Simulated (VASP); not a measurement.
# CuO (Tenorite) (C2/c) in VASP: further runs

One crystal, CuO (Tenorite), is run at these levels: PBE; tasks: atomic charges, electron localisation function, single point.

Everything below comes from runs of VASP 6.6.1. Logs are shortened: lines on timing, memory, paths and dates and some standing lists are left out, and cuts for length are marked.

### 1 The structure

The structure is monoclinic, space group C2/c (No. 15). The conventional cell has a = 4.684 Å, b = 3.423 Å, c = 5.129 Å, α = 90.00°, β = 99.54°, γ = 90.00°. Around Cu (site symmetry -1) lie 4 O at 1.95 to 1.96 Å. O (site symmetry 2) is surrounded by 4 Cu at 1.95 to 1.96 Å.

### 2 Atomic charges, PBE

INCAR reads:

```
PREC = Accurate ; ENCUT = 520
EDIFF = 1E-6 ; ISMEAR = 0
SIGMA = 0.02 ; LREAL = F
LASPH = T ; NELM = 60
ALGO = Normal ; ISIF = 2
LWAVE = F ; LCHARG = F
GGA = PE ; LORBIT = 10
```

KPOINTS reads:

```
regular mesh
0
Gamma
  10 10 5
```

POSCAR reads:

```
CuO
1.0
    2.3418500000     -1.7113000000      0.0000000000
    2.3418500000      1.7113000000      0.0000000000
   -0.8500274268      0.0000000000      5.0578693947
Cu O
2 2
Direct
    0.5000000000      0.0000000000      0.5000000000
    0.0000000000      0.5000000000      0.0000000000
    0.4184000000      0.5816000000      0.7500000000
    0.5816000000      0.4184000000      0.2500000000
```

Potentials or basis: VASP PAW PBE potentials, release 64 (Cu, O).

On the command line:

```sh
$ cat potpaw_PBE.64/Cu/POTCAR potpaw_PBE.64/O/POTCAR > POTCAR
$ mpirun -np 1 vasp_std > vasp.out
```

OUTCAR:

```text
PREC = Accurate
   ENCUT = 520
   EDIFF = 1E-6
   ISMEAR = 0
   LREAL = F
   LASPH = T
   NELM = 60
   ISIF = 2
   GGA = PE
   LORBIT = 10

 ion  position               nearest neighbor table
   1  0.500  0.000  0.500-   3 1.95   4 1.95   4 1.96   3 1.96
   2  0.000  0.500  0.000-   4 1.95   3 1.95   4 1.96   3 1.96
   3  0.418  0.582  0.750-   2 1.95   1 1.95   2 1.96   1 1.96
   4  0.582  0.418  0.250-   1 1.95   2 1.95   2 1.96   1 1.96

  LATTYP: Found a base centered monoclinic cell.
 ALAT       =     4.6837000000
 B/A-ratio  =     0.7307470589
 C/A-ratio  =     1.0950317057
 COS(beta)  =    -0.1657361228

  Lattice vectors:

 A1 = (   2.3418500000,  -1.7113000000,   0.0000000000)
 A2 = (   2.3418500000,   1.7113000000,   0.0000000000)
 A3 = (  -0.8500274268,   0.0000000000,   5.0578693947)

Analysis of symmetry for initial positions (statically):
=====================================================================
 Subroutine PRICEL returns:
 Original cell was already a primitive cell.

 Routine SETGRP: Setting up the symmetry group for a
 base centered monoclinic supercell.

 Subroutine GETGRP returns: Found  4 space group operations
 (whereof  2 operations were pure point group operations)
 out of a pool of  4 trial point group operations.

The static configuration has the point symmetry S_2 .
 The point group associated with its full space group is C_2h.

Analysis of symmetry for dynamics (positions and initial velocities):
=====================================================================
 Subroutine PRICEL returns:
 Original cell was already a primitive cell.

 Routine SETGRP: Setting up the symmetry group for a
 base centered monoclinic supercell.

 Subroutine GETGRP returns: Found  4 space group operations
 (whereof  2 operations were pure point group operations)
 out of a pool of  4 trial point group operations.

The dynamic configuration has the point symmetry S_2 .
 The point group associated with its full space group is C_2h.

 Subroutine INISYM returns: Found  4 space group operations
 (whereof  2 operations are pure point group operations),
 and found     1 'primitive' translations

----------------------------------------------------------------------------------------

                                     Primitive cell

  volume of cell :      40.5399

  direct lattice vectors                    reciprocal lattice vectors
     2.341850000 -1.711300000  0.000000000     0.213506416 -0.292175539  0.035881968
     2.341850000  1.711300000  0.000000000     0.213506416  0.292175539  0.035881968
    -0.850027427  0.000000000  5.057869395     0.000000000  0.000000000  0.197711709

  length of vectors
     2.900484289  2.900484289  5.128800000     0.363646877  0.363646877  0.197711709

  position of ions in fractional coordinates (direct lattice)
     0.500000000  0.000000000  0.500000000
     0.000000000  0.500000000  0.000000000
     0.418400000  0.581600000  0.750000000
     0.581600000  0.418400000  0.250000000

  ion indices of the primitive-cell ions
   primitive index   ion index
                 1           1
                 2           2
                 3           3
                 4           4

----------------------------------------------------------------------------------------

 KPOINTS: regular mesh

Automatic generation of k-mesh.
 Grid dimensions read from file:
 generate k-points for:   10   10    5

 Generating k-lattice:

  Cartesian coordinates                     Fractional coordinates (reciprocal lattice)
     0.021350642 -0.029217554  0.003588197     0.100000000  0.000000000  0.000000000
     0.021350642  0.029217554  0.003588197     0.000000000  0.100000000  0.000000000
     0.000000000  0.000000000  0.039542342     0.000000000  0.000000000  0.200000000

  Length of vectors
     0.036364688  0.036364688  0.039542342

  Shift w.r.t. Gamma in fractional coordinates (k-lattice)
     0.000000000  0.000000000  0.000000000

 Subroutine IBZKPT returns following result:
 ===========================================

 Found    141 irreducible k-points:

 Following reciprocal coordinates:
            Coordinates               Weight
  0.000000  0.000000  0.000000      1.000000
  0.100000 -0.000000  0.000000      4.000000
  0.200000 -0.000000  0.000000      4.000000
  0.300000 -0.000000  0.000000      4.000000
  0.400000 -0.000000  0.000000      4.000000
  0.500000 -0.000000  0.000000      2.000000
[... 16 lines left out ...]
  0.300000  0.300000  0.000000      2.000000
  0.400000  0.300000  0.000000      4.000000
 [... further k-points ...]
   k-points           NKPTS =    141   k-points in BZ     NKDIM =    141   number of bands    NBANDS=     21
   number of dos      NEDOS =    301   number of ions     NIONS =      4
   total plane-waves  NPLWV =  23040
   dimension x,y,z NGX =    24 NGY =   24 NGZ =   40
   dimension x,y,z NGXF=    48 NGYF=   48 NGZF=   80
   ions per type =               2   2
   NGX,Y,Z   is equivalent  to a cutoff of  13.76, 13.76, 12.97 a.u.
   NGXF,Y,Z  is equivalent  to a cutoff of  27.51, 27.51, 25.93 a.u.
 SYSTEM =  unknown system
   PREC   = accura    normal or accurate (medium, high low for compatibility)
   ISTART =      0    job   : 0-new  1-cont  2-samecut
   ICHARG =      2    charge: 1-file 2-atom 10-const
   ISPIN  =      1    spin polarized calculation?
   LNONCOLLINEAR =      F non collinear calculations
   LSORBIT =      F    spin-orbit coupling
   LASPH  =      T    aspherical Exc in radial PAW
   ENCUT  =  520.0 eV  38.22 Ry    6.18 a.u.   5.39  5.39  9.54*2*pi/ulx,y,z
   NELM   =     60;   NELMIN=  2; NELMDL= -5     # of ELM steps
   EDIFF  = 0.1E-05   stopping-criterion for ELM
   LREAL  =      F    real-space projection
[... 7 lines left out ...]
   TEBEG  =    0.0;   TEEND  =   0.0 temperature during run
   PSTRESS=    0.0 pullay stress
   NELECT =      34.0000    total number of electrons
   NUPDOWN=      -1.0000    fix difference up-down
   EMIN   =  10.00;   EMAX   =-10.00  energy-range for DOS
   EFERMI =   0.00;   METHOD = LEGACY
   ISMEAR =     0;   SIGMA  =   0.02  broadening in eV -4-tet -1-fermi 0-gaus
   EFERMI_NEDOS =   21; number of points for ismear=-14 and -15
   IALGO  =     38    algorithm
   IMIX   =      4    mixing-type and parameters
     AMIX     =   0.40;   BMIX     =  1.00
     AMIX_MAG =   1.60;   BMIX_MAG =  1.00
  volume/ion in A,a.u.               =      10.13        68.39
  Fermi-wavevector in a.u.,A,eV,Ry     =   1.543856  2.917465 32.429379  2.383492
  Thomas-Fermi vector in A             =   2.649460
   LORBIT       =     10    0 simple, 1 ext, 2 COOP (PROOUT), +10 PAW based schemes
   GGA     = PE    functional components
   LHFCALC =     F    Hartree Fock is set to
   AEXX    =    0.0000 exact exchange contribution
   IVDW    =     0    specifies the selected vdW correction
   LEPSILON=     F    determine dielectric tensor
   LRPA    =     F    only Hartree local field effects (RPA)
 non-spin polarized calculation
 Gauss-broadening in eV      SIGMA  =   0.02
  energy-cutoff  :      520.00
  volume of cell :       40.54
 maximum number of plane-waves:      1129
 NGX is ok and might be reduce to    24
   NGX = 11   NGY = 11   NGZ = 19

 number of electron      34.0000001 magnetization

 Free energy of the ion-electron system (eV)
  ---------------------------------------------------
  ext. energy  EPLUGINS =         0.00000000
  ---------------------------------------------------
  free energy    TOTEN  =       -19.52139361 eV

  energy without entropy =      -19.52087369  energy(sigma->0) =      -19.52113365

 E-fermi :   5.7120     XC(G=0): -11.9152

 val. band max:        5.7042669908   @ k =  -0.4000   0.2000   0.4000
 cond. band min:       5.7222028491   @ k =   0.5000   0.2000   0.4000
 fundamental gap:      0.0179358583
 Fermi energy:         5.7120346939

 k-point     1 :       0.0000    0.0000    0.0000
  band No.  band energies     occupation
      1     -14.2147      2.00000
      2     -12.8884      2.00000
      3      -2.4335      2.00000
      4       0.1583      2.00000
      5       0.5545      2.00000
      6       2.4023      2.00000
[... 13 lines left out ...]
     20      11.7685      0.00000
     21      13.8930      0.00000

 k-point     2 :       0.1000   -0.0000    0.0000
  band No.  band energies     occupation
      1     -14.1472      2.00000
      2     -12.8667      2.00000
      3      -2.3234      2.00000
      4       0.1421      2.00000
      5       0.5261      2.00000
      6       1.6351      2.00000
[... 13 lines left out ...]
     20      12.2123      0.00000
     21      13.6554      0.00000

 k-point     3 :       0.2000   -0.0000    0.0000
  band No.  band energies     occupation
      1     -13.9641      2.00000
      2     -12.8093      2.00000
      3      -2.0282      2.00000
      4       0.0810      2.00000
      5       0.3871      2.00000
      6       0.6273      2.00000
[... 13 lines left out ...]
     20      12.9699      0.00000
     21      13.2821      0.00000

 k-point     4 :       0.3000   -0.0000    0.0000
  band No.  band energies     occupation
      1     -13.7229      2.00000
      2     -12.7374      2.00000
      3      -1.6548      2.00000
      4      -0.5387      2.00000
      5       0.0060      2.00000
      6       0.5279      2.00000
[... 13 lines left out ...]
     20      12.0210      0.00000
     21      14.5664      0.00000

 k-point     5 :       0.4000   -0.0000    0.0000
  band No.  band energies     occupation
      1     -13.5130      2.00000
      2     -12.6789      2.00000
      3      -1.3720      2.00000
      4      -1.2347      2.00000
      5      -0.0247      2.00000
      6       0.5452      2.00000
[... 13 lines left out ...]
     20      11.4365      0.00000
     21      13.6136      0.00000

 k-point     6 :       0.5000   -0.0000    0.0000
  band No.  band energies     occupation
      1     -13.4288      2.00000
      2     -12.6567      2.00000
      3      -1.5202      2.00000
      4      -1.2345      2.00000
      5      -0.0206      2.00000
      6       0.5566      2.00000
[... 13 lines left out ...]
     20      12.0488      0.00000
     21      12.6872      0.00000

 k-point     7 :       0.1000    0.1000    0.0000
  band No.  band energies     occupation
      1     -14.1071      2.00000
      2     -12.8596      2.00000
      3      -2.2522      2.00000
      4       0.1696      2.00000
      5       0.5303      2.00000
      6       1.7736      2.00000
[... 13 lines left out ...]
     20      12.3688      0.00000
     21      13.6001      0.00000
[... 291 lines left out ...]
      1     -13.2934      2.00000
      2     -12.6232      2.00000
      3      -1.1861      2.00000
      4      -0.9879      2.00000
      5       0.0366      2.00000
      6       0.3556      2.00000
[... 13 lines left out ...]
     20      12.0271      0.00000
     21      13.9666      0.00000

 k-point    21 :      -0.3000    0.2000    0.0000
  band No.  band energies     occupation
      1     -13.4497      2.00000
      2     -12.6547      2.00000
      3      -1.2207      2.00000
      4      -0.6499      2.00000
      5      -0.0546      2.00000
      6       0.3049      2.00000
[... 13 lines left out ...]
     20      11.8946      0.00000
     21      15.0296      0.00000

 k-point    22 :      -0.2000    0.2000    0.0000
  band No.  band energies     occupation
      1     -13.6673      2.00000
      2     -12.7114      2.00000
      3      -1.5568      2.00000
      4      -0.0611      2.00000
      5      -0.0205      2.00000
      6       0.3048      2.00000
[... 13 lines left out ...]
     20      12.3125      0.00000
     21      14.8212      0.00000

 k-point    23 :       0.3000    0.3000    0.0000
  band No.  band energies     occupation
      1     -13.4226      2.00000
      2     -12.6875      2.00000
      3      -1.0894      2.00000
      4      -0.6101      2.00000
      5       0.3864      2.00000
      6       0.4196      2.00000
[... 13 lines left out ...]
     20      12.3747      0.00000
     21      15.0462      0.00000

 k-point    24 :       0.4000    0.3000    0.0000
  band No.  band energies     occupation
      1     -13.2351      2.00000
      2     -12.6403      2.00000
      3      -1.1016      2.00000
      4      -0.7987      2.00000
      5       0.1813      2.00000
      6       0.3740      2.00000
[... 13 lines left out ...]
     20      12.2238      0.00000
     21      14.7109      0.00000

 [... further k-points ...]

------------------------ aborting loop because EDIFF is reached ----------------------------------------

  FORCE on cell =-STRESS in cart. coord.  units (eV):
  Direction    XX          YY          ZZ          XY          YZ          ZX
  --------------------------------------------------------------------------------------
  -------------------------------------------------------------------------------------
  Total        1.5772667      1.8025605      1.3998900      0.0000000      0.0000000     -0.3415871
  in kB       62.3351338     71.2389661     55.3250321      0.0000000      0.0000000    -13.4998567
  external PRESSURE =      62.9663773 kB  Pullay stress =       0.0000000 kB

 VOLUME and BASIS-vectors are now :
 -----------------------------------------------------------------------------
  energy-cutoff  :      520.00
  volume of cell :       40.54
      direct lattice vectors                 reciprocal lattice vectors
     2.341850000 -1.711300000  0.000000000     0.213506416 -0.292175539  0.035881968
     2.341850000  1.711300000  0.000000000     0.213506416  0.292175539  0.035881968
    -0.850027427  0.000000000  5.057869395     0.000000000  0.000000000  0.197711709

 POSITION                                       TOTAL-FORCE (eV/Angst)
 -----------------------------------------------------------------------------------
      0.74591     -0.85565      2.52893         0.000000     -0.000000      0.000000
      1.17092      0.85565      0.00000         0.000000     -0.000000      0.000000
      1.70433      0.27928      3.79340         0.000000     -0.217855      0.000000
      2.12934     -0.27928      1.26447        -0.000000      0.217855      0.000000
 -----------------------------------------------------------------------------------
    total drift:                                0.000000      0.000000     -0.000000

  FREE ENERGIE OF THE ION-ELECTRON SYSTEM (eV)
  ---------------------------------------------------
  free  energy   TOTEN  =       -19.5213936123 eV

  energy  without entropy=      -19.5208736942  energy(sigma->0) =      -19.52113365

 total charge

# of ion       s       p       d       tot
------------------------------------------
    1        0.380   0.387   9.142   9.909
    2        0.380   0.387   9.142   9.909
    3        1.577   3.384   0.000   4.961
    4        1.577   3.384   0.000   4.961
--------------------------------------------------
tot          3.914   7.542  18.284  29.739
```

It took 39 s on 1 thread of Intel Xeon 6975P-C (Granite Rapids), shared host; peak memory 0.24 GiB.

What came out:

| Property | Result |
| --- | --- |
| Free energy | -19.5214 eV |
| Pressure | 6.3 GPa |
| Largest force | 0.218 eV/Å |
| Band gap on the k mesh | none (metal or under the smearing width) |
| Valence electrons inside the program's atomic spheres | Cu 9.91; O 4.96 |

Forces in eV/Å, atoms in the order of the input:
```
Cu   0.000  0.000  0.000
Cu   0.000  0.000  0.000
O    0.000 -0.218  0.000
O    0.000  0.218  0.000
```

Caveat: the run has no spin polarisation; semilocal functionals often make such compounds metallic where correlation or magnetic order opens a gap, which also shifts bond lengths.

### 3 Electron localisation function, PBE

INCAR reads:

```
  ALGO = Normal
  EDIFF = 1E-6
  ENCUT = 520
  GGA = PE
  ISIF = 2
  ISMEAR = 0
  LASPH = True
  LCHARG = True
  LELF = True
  LREAL = False
  LWAVE = False
  NELM = 60
  PREC = Accurate
  SIGMA = 0.02
```

KPOINTS reads:

```
k-points
0
Gamma
  10 10 5
```

POSCAR is that of step 2.

Potentials or basis: VASP PAW PBE potentials, release 64 (Cu, O).

On the command line:

```sh
$ cat potpaw_PBE.64/Cu/POTCAR potpaw_PBE.64/O/POTCAR > POTCAR
$ mpirun -np 1 vasp_std > vasp.out
```

It took 41 s on 1 thread of Intel Xeon 6975P-C (Granite Rapids), shared host; peak memory 0.24 GiB.

It converged, with:

* Free energy: -19.5214 eV
* Pressure: 6.3 GPa
* Largest force: 0.218 eV/Å
* Band gap on the k mesh: none (metal or under the smearing width)

Forces in eV/Å, atoms in the order of the input:
```
Cu   0.000  0.000  0.000
Cu   0.000  0.000  0.000
O    0.000 -0.218  0.000
O    0.000  0.218  0.000
```

Stress tensor (GPa, compression positive):
```
 6.23  0.00 -1.35
 0.00  7.12  0.00
-1.35  0.00  5.53
```

Levels at points of the mesh, in eV from the Fermi level:
| k point | band 14 | band 15 | band 16 | band 17 | band 18 | band 19 | band 20 | band 21 |
| --- | --- | --- | --- | --- | --- | --- | --- | --- |
| (0.00, 0.00, 0.00) | -2.22 | -2.16 | -1.66 | 0.22 | 0.95 | 1.73 | 6.06 | 8.18 |
| (0.50, 0.00, 0.00) | -1.60 | -1.51 | -1.41 | 0.01 | 0.26 | 4.89 | 6.34 | 6.98 |
| (0.50, 0.50, 0.00) | -2.13 | -1.67 | -1.22 | -0.66 | 1.08 | 3.37 | 7.13 | 8.54 |

Caveat: the run has no spin polarisation; semilocal functionals often make such compounds metallic where correlation or magnetic order opens a gap, which also shifts bond lengths.

### 4 Single point, PBE

INCAR reads:

```
PREC = Accurate
ENCUT = 520
EDIFF = 1E-6
ISMEAR = 0
SIGMA = 0.011
LREAL = False
LASPH = True
NELM = 100
ALGO = Normal
ISIF = 2
LWAVE = False
LCHARG = False
GGA = PE
NBANDS = 25
```

KPOINTS reads:

```
Automatic mesh
0
Gamma
  10 10 5
```

POSCAR is that of step 3.

On the command line:

```sh
$ cat potpaw_PBE.64/Cu/POTCAR potpaw_PBE.64/O/POTCAR > POTCAR
$ mpirun -np 1 vasp_std > vasp.out
```

It took 98 s on 1 thread of Intel Xeon Platinum 8259CL at 2.50GHz (Skylake/Cascade Lake), shared host; peak memory 0.25 GiB.

Results (log left out):

* Free energy: -19.5212 eV
* Pressure: 6.4 GPa
* Largest force: 0.220 eV/Å
* Band gap on the k mesh: none (metal or under the smearing width)

Forces on the atoms (eV/Å):
```
Cu   0.000  0.000  0.000
Cu   0.000  0.000  0.000
O    0.000 -0.220  0.000
O    0.000  0.220  0.000
```

Stress tensor (GPa, compression positive):
```
 6.38  0.00 -1.37
 0.00  7.25  0.00
-1.37  0.00  5.65
```

Levels at points of the mesh, in eV from the Fermi level:
| k point | band 14 | band 15 | band 16 | band 17 | band 18 | band 19 | band 20 | band 21 |
| --- | --- | --- | --- | --- | --- | --- | --- | --- |
| (0.00, 0.00, 0.00) | -2.22 | -2.17 | -1.67 | 0.22 | 0.95 | 1.73 | 6.06 | 8.18 |
| (0.50, 0.00, 0.00) | -1.60 | -1.51 | -1.42 | 0.01 | 0.26 | 4.89 | 6.34 | 6.97 |
| (0.50, 0.50, 0.00) | -2.13 | -1.67 | -1.22 | -0.66 | 1.07 | 3.37 | 7.13 | 8.54 |

Caveat: the run has no spin polarisation; semilocal functionals often make such compounds metallic where correlation or magnetic order opens a gap, which also shifts bond lengths. With open d or f shells a metallic result of PBE can be an artefact of self-interaction; +U or a hybrid may open a gap.

### 5 The reference run

An earlier run on the cell as given: functional PBE; potentials or basis VASP PAW PBE potentials, release 64 (Cu, O); cutoff 520 eV; k mesh 10 × 10 × 5; occupations fermi-dirac, width 0.05 eV; no spin polarisation.

* Pressure: 6.4 GPa
* Largest force: 0.219 eV/Å
* Band gap on the k mesh: none (metal or under the smearing width)

### 6 Summary

```csv
task,smearing,gap on the mesh (eV),pressure (GPa),largest force (eV/Å)
atomic charges,gaussian 0.02 eV,none,6.3,0.22
electron localisation function,gaussian 0.02 eV,none,6.3,0.22
single point,gaussian 0.011 eV,none,6.4,0.22
single point,fermi-dirac 0.05 eV,none,6.4,0.22
```

Alike in all rows: level PBE; potentials or basis VASP PAW PBE potentials, release 64 (Cu, O); no spin polarisation; cell as given; k mesh 10 × 10 × 5; cutoff (eV) 520.

Every run on the cell as given and a fine mesh finds a metal.

Caveats: the run has no spin polarisation; semilocal functionals often make such compounds metallic where correlation or magnetic order opens a gap, which also shifts bond lengths.

Total energies depend on the potentials used, so only differences within one code and one set of settings carry meaning.
